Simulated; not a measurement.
## FeO (Wuestite): the effect of functional

FeO (Wuestite):

```
CELL_PARAMETERS angstrom
0.00000 2.11140 2.11140
2.11140 0.00000 2.11140
2.11140 2.11140 0.00000
ATOMIC_POSITIONS crystal
Fe 0.00000 0.00000 0.00000
O 0.50000 0.50000 0.50000
```

The cell isn't the ideal one: volume scaled by 0.94.

Alike in all runs:

```yaml
Program: an electronic-structure code
Task: single point
Potentials_or_basis: all-electron LAPW, scalar-relativistic
Cutoff: 365 eV (chosen from the basis error)
Basis_error_allowed: 0.001 eV/atom
k_mesh: 11 × 11 × 11
Occupations: fermi-dirac, width 0.05 eV
Spin: collinear spin, ferromagnetic start
Starting_moments: "[3.0, 0.0] μB"
```

Task: One run gave: pressure 6.3 GPa; moment 4.00 μB. Which functional did it use?
A. PBEsol
B. r2SCAN
C. LDA

Result: B.

| functional | pressure (GPa) | moment (μB) |
| --- | --- | --- |
| LDA | -4.9 | 3.96 |
| PBEsol | 3.5 | 4.00 |
| r2SCAN | 6.3 | 4.00 |

Caveats: a cell with one magnetic atom can't hold antiferromagnetic order, which such compounds often take.

Runs at the PBE level aren't shown here.

Wall times with 2 atoms in the input: LDA single point, 9.8 s; PBEsol single point, 11 s; r2SCAN single point, 24 s. They ran on 2 threads of Arm Neoverse V2. This isn't a like-for-like benchmark. The hosts were shared, so the times are rough. The program was a development build.
